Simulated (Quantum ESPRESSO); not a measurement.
ScF3: equation of state with rev-vdW-DF2

Crystal: ScF3.

```
Sc F
1.0
     4.01245    0.00000    0.00000
     0.00000    4.01245    0.00000
     0.00000    0.00000    4.01245
Sc F
1 3
Direct
  0.00000 0.00000 0.00000
  0.00000 0.00000 0.50000
  0.00000 0.50000 0.00000
  0.50000 0.00000 0.00000
```

* Program: Quantum ESPRESSO 7.5
* Task: equation of state
* Functional: rev-vdW-DF2
* Potentials or basis: PseudoDojo 0.4.1 SR PBE standard
* Cutoff: 1143 eV
* Density cutoff: 4572 eV
* k mesh: 7 × 7 × 7
* Occupations: fermi-dirac, width 0.05 eV
* Spin: no spin polarisation

The equilibrium volume is 16.53 Å³/atom, the bulk modulus is 93 GPa and the pressure derivative of the bulk modulus is 4.4.

Energy against volume, from the lowest point:
```
volume (Å³/atom)  energy (meV/atom)
          15.181              36.80
          15.504              20.43
          15.827               9.18
          16.150               2.52
          16.473               0.00
          16.796               1.19
          17.119               5.73
```

All runs of the series together: 12 min on 1 thread of Arm Neoverse V1 (shared host).

Caveat: the potentials were made for another functional, which shifts forces and pressure. Zero-point motion and thermal expansion aren't in these numbers.
